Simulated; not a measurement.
Hg4Pt: pressure against volume

Hg4Pt, Im-3m, a = 6.368 Å. The structure is a COD entry; whether it is the stable form wasn't checked. The program: PBE, PAW, 420 eV, Γ-centred 8×8×8 mesh on 5 atoms, Gaussian smearing 0.10 eV; no spin polarisation. Symmetry fixes shape and atoms, so the cell is only scaled; pressure is positive in compression.

| V (Å³/atom) | P (GPa) |
| --- | --- |
| 22.722 | ? |
| 23.496 | 7.78 |
| 24.271 | 4.61 |
| 25.045 | 2.04 |
| 25.820 | -0.05 |
| 26.595 | -1.73 |
| 27.369 | -3.02 |
| 28.402 | -4.22 |

**Question.** Take V0 = 25.820 Å³/atom, count pressures from its P0 = -0.05 GPa, fit the third-order Birch–Murnaghan form to the other rows, and predict the missing pressure.

**Answer.** With the Eulerian strain f = ½[(V0/V)^(2/3) − 1] and y = (P − P0)/[3f(1 + 2f)^(5/2)], the form is the line y = B0 + 1.5 B0 (B0′ − 4) f. Rows (f, y): 0.03245, 68.7; 0.02105, 66.6; 0.01026, 64.5; -0.00976, 60.3; -0.01905, 57.3; -0.03078, 52.9. Means f = 0.0006950, y = 61.717; Σ(Δf)² = 0.003004, ΣΔfΔy = 0.7273; the slope is their ratio. y = 61.55 + 242.1 f GPa, so B0 = 61.5 GPa and B0′ = 4 + 2 × (242.1)/(3 × 61.55) = 6.62. At V = 22.722, f = 0.04447, y = 72.32 and P = 11.89 GPa. The run gave 11.67 GPa, so the fit is 0.22 GPa too high, 1.4 % of the span of the series, against an rms of 0.05 GPa on the fitted rows. The row lies outside the fitted range. A fourth-order term fitted to the same rows gives P = 11.45 GPa at this row's volume (the line 11.89, the run 11.67), no gain.

Spin–orbit coupling is left out, which can shift energies with elements as heavy as these.

Wall-clock times with 5 atoms in the input, where recorded: PBE single point (7 runs), 7.5 to 11 s each; PBE cell relaxation, 20 s. They ran on one thread of Arm Neoverse V2. Launch command: `dft run input.yaml --threads 1 --pin off --max-ram 2560MiB --backend cpu --events-out ev --progress --plain --runs-dir out`. Each time covers all that its run computed. The hosts were shared with other jobs. The program was a development build.
